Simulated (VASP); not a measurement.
## CdHg2: single point with RPBE

The system is CdHg2.

```
Hg Cd
1.0
    -2.05287    2.05287    4.49223
     2.05287   -2.05287    4.49223
     2.05287    2.05287   -4.49223
Hg Cd
2 1
Direct
  0.66672 0.66672 0.00000
  0.33328 0.33328 0.00000
  0.00000 0.00000 0.00000
```

The cell comes from a database or a generator and needn't be the stable form of this composition.

* Program: VASP 6.6.1
* Task: single point
* Functional: RPBE
* Potentials or basis: VASP PAW PBE potentials, release 64 (Hg_sv_GW, Cd_GW)
* Cutoff: 550 eV
* k mesh: 9 × 9 × 9
* Occupations: gaussian, width 0.05 eV
* Spin: no spin polarisation

```
Pressure               : 2.0 GPa
Largest force          : 0.005 eV/Å
Band gap on the k mesh : none (metal or under the smearing width)
```

Forces in eV/Å, atoms in the order of the input:
```
Hg   0.000  0.000 -0.005
Hg   0.000  0.000  0.005
Cd   0.000  0.000  0.000
```

Stress tensor (GPa, compression positive):
```
1.91 0.00 0.00
0.00 1.91 0.00
0.00 0.00 2.19
```

Levels at points of the mesh, in eV from the Fermi level:
| k point | band 22 | band 23 | band 24 | band 25 | band 26 | band 27 | band 28 | band 29 | band 30 | band 31 |
| --- | --- | --- | --- | --- | --- | --- | --- | --- | --- | --- |
| (0.00, 0.00, 0.00) | -6.77 | -6.55 | -6.28 | 0.34 | 1.04 | 3.26 | 3.43 | 4.41 | 4.41 | 4.61 |

Wall time 2.9 min on 1 thread of Intel(R) Xeon(R) Platinum 8559C (Emerald Rapids), on a shared host, peak memory 0.43 GiB.

Caveat: the PAW data sets were made with another functional, which shifts forces and pressure a little. The run has no spin-orbit coupling, so splittings on Hg are missing.
